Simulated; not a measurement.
Cell and atoms are relaxed with the symmetry kept. Start:

Space group P-6m2 (No. 187). a = 2.728 Å, b = 2.728 Å, c = 8.269 Å, α = 90.00°, β = 90.00°, γ = 120.00°
```
atom site symmetry x y z
  Cu    1b      -6m2  0.0000  0.0000  0.5000
  Cu    2i       3m.  0.6667  0.3333  0.7423
  Ge    1a      -6m2  0.0000  0.0000  0.0000
```

Computed with DFT PBE, scalar-relativistic, plane waves, PAW.

Plane waves to 420 eV, a k mesh through Γ of 18×18×6 on the computed 4-atom cell and Gaussian smearing (0.10 eV); no spin polarisation.

Problem. What does it relax to?

Solution. The volume goes up by 0.14 Å³/atom to 13.47 Å³/atom, and the energy falls by 0.5 meV/atom. Final structure:
Space group P-6m2 (No. 187). a = 2.742 Å, b = 2.742 Å, c = 8.276 Å, α = 90.00°, β = 90.00°, γ = 120.00°
```
atom site symmetry x y z
  Cu    1b      -6m2  0.0000  0.0000  0.5000
  Cu    2i       3m.  0.6667  0.3333  0.7420
  Ge    1a      -6m2  0.0000  0.0000  0.0000
```

The PBE cell relaxation behind this (4 atoms in its input) took 1.9 min of wall time on one thread (processor not recorded). The command was `dft run input.yaml --threads 1 --pin off --max-ram 2560MiB --backend cpu --events-out ev --progress --plain --runs-dir out`. The program was a development build.
